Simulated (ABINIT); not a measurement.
Write the native input for ABINIT 10.8.3 (patched build) that does the following.

| Property | Result |
| --- | --- |
| Task | band structure |
| Functional | r2SCAN |
| Potentials or basis | JTH PAW PBE v2.0 |
| Cutoff | 490 eV |
| k mesh | 8 × 8 × 8 |
| Occupations | fermi-dirac, width 0.05 eV |
| Spin | no spin polarisation |
| Fine-grid cutoff | 979.61 eV |

The system is AlAs.

```xyz
2
Lattice="0.0000 2.8304 2.8304 2.8304 0.0000 2.8304 2.8304 2.8304 0.0000" Properties=species:S:1:pos:R:3 pbc="T T T"
As    4.2456    4.2456    4.2456
Al    0.0000    0.0000    0.0000
```

These files were run (other wordings do the same):

run.abi

```
# Datasets: ground state, then fixed potential
ndtset 2

# Pseudopotentials
pp_dirpath "./"
pseudos "As.GGA_PBE-JTH.xml, Al.GGA_PBE-JTH.xml"

# Structure
acell 4.0027900669 4.0027900669 4.0027900669 Angstrom
rprim
     0.0000000000     0.7071067812     0.7071067812
     0.7071067812     0.0000000000     0.7071067812
     0.7071067812     0.7071067812     0.0000000000
ntypat 2
znucl 33 13
natom 2
typat 1 2
xred
     0.7500000000     0.7500000000     0.7500000000
     0.0000000000     0.0000000000     0.0000000000

# Plane-wave basis
ecut 18.0
pawecutdg 36.0

# Exchange and correlation
ixc -497498
usekden 1
pawxcdev 0

# Bands and occupations
occopt 3
tsmear 0.00183747

# SCF cycle
nstep 100

# Output
iomode 3
prtwf 0
prteig 0
prtebands 0
prtden1 1
prtkden1 1

# Dataset 1
kptopt1 1
ngkpt1 8 8 8
nshiftk1 1
shiftk1 0.0 0.0 0.0
nband1 13
tolvrs1 1.0e-7

# Dataset 2: bands along G-X-W-K-G-L-U-W-L-K
iscf2 -2
getden2 1
getkden2 1
nband2 19
nbdbuf2 4
tolwfr2 1.0e-11
kptopt2 -9
ndivsm2 8
prteig2 1
prtvol2 -3
kptbounds2
     0.0000000000     0.0000000000     0.0000000000
     0.5000000000     0.0000000000     0.5000000000
     0.5000000000     0.2500000000     0.7500000000
     0.3750000000     0.3750000000     0.7500000000
     0.0000000000     0.0000000000     0.0000000000
     0.5000000000     0.5000000000     0.5000000000
     0.6250000000     0.2500000000     0.6250000000
     0.5000000000     0.2500000000     0.7500000000
     0.5000000000     0.5000000000     0.5000000000
     0.3750000000     0.3750000000     0.7500000000
```

Potentials or basis: JTH PAW PBE v2.0.

Run with:

```bash
$ abinit run.abi > log 2>&1
```

Results of the run:

```json
{
 "Pressure": "0.5 GPa",
 "Band gap on the k mesh": "1.80 eV, indirect (least direct gap 2.67 eV)",
 "Band gap along the path": "1.80 eV, indirect (least direct gap 2.67 eV)",
 "Valence electrons inside the program's atomic spheres": "As 12.79; Al 0.72"
}
```

Caveat: the PAW data sets were made with another functional, which shifts forces and pressure a little.

It took 2.9 min on 1 thread of Intel(R) Xeon(R) Platinum 8488C (Sapphire Rapids) (shared host), peak memory 0.15 GiB.
